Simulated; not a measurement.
## LuCuS2

Method: PBEsol, scalar-relativistic; no spin polarisation; PAW, 420 eV, 10×10×6 k-mesh, Gaussian smearing of 0.05 eV; PAW files: the program's generated set soft_2.

```xyz
4
Lattice="3.7990 0.0000 0.0000 -1.8995 3.2901 0.0000 0.0000 0.0000 5.9892" Properties=species:S:1:pos:R:3 pbc="T T T"
Cu    1.8995    1.0967    2.3505
Lu    0.0000    2.1934    0.0316
S     1.8995    1.0967    4.6166
S     0.0000    0.0000    1.6437
```

The chain of runs began from a structure of the Materials Project database, expanded in volume; all values here are this work's own. Such entries can be computed or ordered models and not known phases.

The cell above was scaled in volume, and shape and atoms were relaxed at each volume within its symmetry. Energies are counted from the cell above.

| V (Å³/atom) | ΔE (meV/atom) | P from the stress (GPa) |
| --- | --- | --- |
| 17.966 | 9.03 | 4.01 |
| 18.340 | 2.18 | 1.90 |
| 18.715 | 0.00 | 0.00 |
| 19.089 | 2.01 | -1.69 |
| 19.463 | 7.76 | -3.21 |

**Question.** Do the energies and the pressures agree? Compare −ΔE/ΔV between neighbouring points (1 meV/Å³ = 0.1602 GPa) with the mean of their pressures.

**Answer.** 
```tsv
interval (Å³/atom)	−ΔE/ΔV (GPa)	mean P (GPa)
17.97 to 18.34	2.9	3.0
18.34 to 18.71	0.9	1.0
18.71 to 19.09	-0.9	-0.8
19.09 to 19.46	-2.5	-2.4
```
They differ by 0.02 GPa at most.

**Question.** What do the two routes give for V0, B0 and B0′?

**Answer.** A third-order Birch–Murnaghan fit of the energies: V0 = 18.72 Å³/atom, B0 = 89 GPa, B0′ = 4.6. A polynomial of P in ln V, with B = −dP/d ln V at P = 0: V0 = 18.72 Å³/atom, B0 = 90 GPa, B0′ = 4.6.

B0·V0 = 89.4 GPa × 18.72 Å³ = 10.45 eV/atom sets the scale: near the minimum ΔE ≈ ½ B0 V0 x², with x = V/V0 − 1, and a pressure of 0.9 GPa squeezes the volume by about 1 %. At the ends of the curve: x = −4.0 % predicts 8.4 meV/atom and the run gives 9.0; x = +4.0 % predicts 8.3 meV/atom and the run gives 7.8. The lopsidedness is anharmonic: atoms resist being pushed together more than being pulled apart.

 Spin–orbit coupling, which matters for such heavy elements, is left out.

Wall time of the runs with 4 atoms in the input, where recorded: PBEsol fixed-volume relaxation (4 runs), 44 to 49 s each; PBEsol single point, 57 s. They ran on 4 threads (processor not recorded). Launch command: `dft run input.yaml --threads 4 --pin off --max-ram 4096MiB --backend cpu --events-out ev --progress --plain --runs-dir out`. The times give a sense of scale, and aren't a controlled comparison. The program was a development build.
